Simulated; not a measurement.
**BaAlSiH: do energies and stresses tell the same story?**

Computed with DFT PBE, scalar-relativistic, plane waves, PAW.

Settings: cutoff 420 eV, Γ-centred mesh 6×6×6 on the computed 4-atom cell, Gaussian smearing of 0.02 eV; no spin polarisation.

Relaxed cell: P3m1, a = 4.331 Å, b = 4.331 Å, c = 5.211 Å, α = 90.00°, β = 90.00°, γ = 120.00°, 4 atoms in the primitive cell. Whether it is the stable form of this composition wasn't checked.

Energies at zero smearing and pressures from the stress tensor, at volumes with shape and atoms relaxed:
```json
{"V (Å³/atom)": "18.619", "E − E(first) (meV/atom)": "0.00", "P (GPa)": "7.51"}
{"V (Å³/atom)": "19.254", "E − E(first) (meV/atom)": "-25.12", "P (GPa)": "5.22"}
{"V (Å³/atom)": "19.889", "E − E(first) (meV/atom)": "-41.78", "P (GPa)": "3.23"}
{"V (Å³/atom)": "20.524", "E − E(first) (meV/atom)": "-51.07", "P (GPa)": "1.50"}
{"V (Å³/atom)": "21.158", "E − E(first) (meV/atom)": "-53.98", "P (GPa)": "0.00"}
{"V (Å³/atom)": "21.793", "E − E(first) (meV/atom)": "-51.33", "P (GPa)": "-1.30"}
{"V (Å³/atom)": "22.428", "E − E(first) (meV/atom)": "-43.89", "P (GPa)": "-2.43"}
{"V (Å³/atom)": "23.274", "E − E(first) (meV/atom)": "-27.61", "P (GPa)": "-3.70"}
```

Question: Check P = −dE/dV between neighbouring volumes, and get the bulk modulus from the pressures alone.

Answer: With 1 eV/Å³ = 160.2 GPa:
```csv
middle V (Å³/atom),−ΔE/ΔV (GPa),mean P (GPa)
18.937,6.341,6.366
19.571,4.204,4.228
20.206,2.345,2.367
20.841,0.734,0.752
21.476,-0.668,-0.651
22.110,-1.880,-1.868
22.851,-3.082,-3.065
```

The two differ by 0.02 GPa at most. The mean of two end pressures misses the average over a step by about ΔV² P″/12, up to 0.03 GPa here; with that taken off 0.00 GPa remains. Around V = 21.158 Å³/atom, the two neighbours give B = −V ΔP/ΔV = 21.158 × 2.81 / 1.270 = 46.8 GPa, against B0 = 46.5 GPa from the Birch–Murnaghan fit of the energies.

Wall-clock times with 4 atoms in the input, where recorded: PBE fixed-volume relaxation (7 runs), 25 to 31 s each; PBE cell relaxation, 44 s; PBE single point, 71 s. They ran on one thread of Arm Neoverse V1. Launch command: `dft run input.yaml --threads 1 --pin off --max-ram 2560MiB --backend cpu --events-out ev --progress --plain --runs-dir out`. Each time covers all that its run computed. The hosts were shared, and the program was a development build.
